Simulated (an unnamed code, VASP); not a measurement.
# BAs in VASP and in the unnamed code

The input INCAR:

```
PREC     = Accurate       # precision mode
ENCUT    = 520            # plane-wave cutoff, eV
EDIFF    = 1E-7           # SCF threshold, eV
ISMEAR   = 0              # smearing method
SIGMA    = 0.1            # smearing width, eV
LREAL    = False          # projectors in reciprocal space
LASPH    = True           # aspherical terms in the spheres
NELM     = 60             # most SCF steps
ALGO     = Normal         # electronic algorithm
ISIF     = 2              # what is computed and relaxed
LWAVE    = False          # write WAVECAR
LCHARG   = True           # write CHGCAR
LELF     = True           # ELF
LVHAR    = True         
NBANDS   = 16             # bands
```

KPOINTS

```
regular mesh
0
Gamma
  6 6 4
```

File POSCAR:

```
BAs
1.0
    3.3909340058      0.0000000000      0.0000000000
   -1.6954670029      2.9366349916      0.0000000000
    0.0000000000      0.0000000000      5.6095460000
B As
2 2
Direct
    0.3333333300      0.6666666700      0.3746760000
    0.6666666700      0.3333333300      0.8746760000
    0.3333333300      0.6666666700      0.0003230000
    0.6666666700      0.3333333300      0.5003230000
```

Input for the unnamed code:

```yaml
crystal:
  lattice:
    - [3.3909340058, 0.0, 0.0]
    - [-1.6954670029, 2.9366349916, 0.0]
    - [0.0, 0.0, 5.609546]
  atoms:
    - { symbol: B, position: [0.33333333, 0.66666667, 0.374676] }
    - { symbol: B, position: [0.66666667, 0.33333333, 0.874676] }
    - { symbol: As, position: [0.33333333, 0.66666667, 0.000323] }
    - { symbol: As, position: [0.66666667, 0.33333333, 0.500323] }
basis:
  ecutwfc: 420
kpoints:
  mp_grid: { grid: [6, 6, 4] }
hamiltonian:
  xc: lda
scf:
  occupations: { method: gaussian, width: 0.1 }
output:
  forces: true
  stress: true
  eigenvalues: true
```

Measurements of this composition are mostly on another form, of space group No. 216.

Alike in both runs: task single point; functional LDA; k mesh 6 × 6 × 4; occupations gaussian, width 0.1 eV; no spin polarisation.

|  | VASP | unnamed code |
| --- | --- | --- |
| version | VASP 6.6.1 | unnamed code |
| potentials or method | VASP PAW LDA potentials, release 64 (B, As) | scalar-relativistic, plane waves, PAW |
| plane-wave cutoff (eV) | 520 | 420 |
| valence electrons in the cell | 16 | 36 |

|  | VASP | unnamed code | unnamed code less VASP |
| --- | --- | --- | --- |
| gap on the k mesh at the Fermi level (eV) | 1.09 | 1.09 | +0.007 |
| least direct gap on the mesh (eV) | 2.04 | 2.02 | -0.015 |
| pressure (GPa) | -6.4 | -7.1 | -0.74 |
| rms of the force components (eV/Å) | 0.009 | 0.011 | +0.0020 |

Atom by atom the forces differ by 0.002 eV/Å (rms over components). The two sets of potentials don't hold the same shells in valence.

A k mesh can miss the band edges. As with any semilocal functional, this LDA gap is likely too small.

How long it took:

|  | VASP | unnamed code |
| --- | --- | --- |
| wall time | not given | 1.7 s |
| run on | 1 core | 1 thread |
| processor | Intel Xeon Platinum 8259CL (Skylake/Cascade Lake) | AMD EPYC 7R43 (Zen 3) |
| launch command | `mpirun -np 1 vasp_std > vasp.out` | `dft run input.yaml --threads 1 --pin off --max-ram 3072MiB --backend cpu --events-out ev --progress --plain --runs-dir out` |

Each run was timed once on a host shared with other jobs, which can slow it. A run may also have computed things that aren't shown. The unnamed code was a development build.
